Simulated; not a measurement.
Computed properties of LaTe

```yaml
crystal:
  lattice:
    - [0.00000, 3.21100, 3.21100]
    - [3.21100, 0.00000, 3.21100]
    - [3.21100, 3.21100, 0.00000]
  atoms:
    - { symbol: La, position: [0.00000, 0.00000, 0.00000] }
    - { symbol: Te, position: [0.50000, 0.50000, 0.50000] }
```

Atom numbers follow the list: La1, Te2.

The cell is COD entry 1537884, as deposited and not checked against the literature; nothing was relaxed.

Spin–orbit coupling is left out, though it moves levels of the heavy atoms by tenths of an eV or more.

All numbers are computed: DFT, PBE, all-electron LAPW, scalar-relativistic; DFT, PBE, PAW with the program's default frozen-core files, scalar-relativistic.

For LAPW: a Γ-centred 10×10×10 k mesh, Fermi–Dirac smearing of 0.08 eV, basis error target 1 meV/atom, no spin polarisation. PAW takes a cutoff of 420 eV at this cell. The runs share mesh, smearing and spin set-up. Values come from LAPW unless marked.

```
Pressure at this cell                                                                                                  : 1.85 GPa
Band gap                                                                                                               : none: with an odd electron count and no spin polarisation the bands can't all be full, a metal in this set-up (spin order or a larger cell could open a gap)
Density of states at the Fermi level (0.2 eV bin)                                                                      : 1.53 states/eV per cell
Löwdin charges (with 0.06 e of the cell spilling out of the atomic basis, so their sizes and signs hang on that basis) : La1 0.10, Te2 -0.03 e
Bader charges (from the PAW run)                                                                                       : La1 +1.39, Te2 -1.39 e
Volume per atom                                                                                                        : 223.4 bohr³
```

Run times: of two timed runs behind this (inputs of 2 atoms), the shorter needed 17 s of wall time and the longer 23 s, on one thread (processor not recorded). Launch command: `dft run input.yaml --threads 1 --pin off --max-ram 2048MiB --backend cpu --events-out ev --progress --plain --runs-dir out`. The program was a development build.
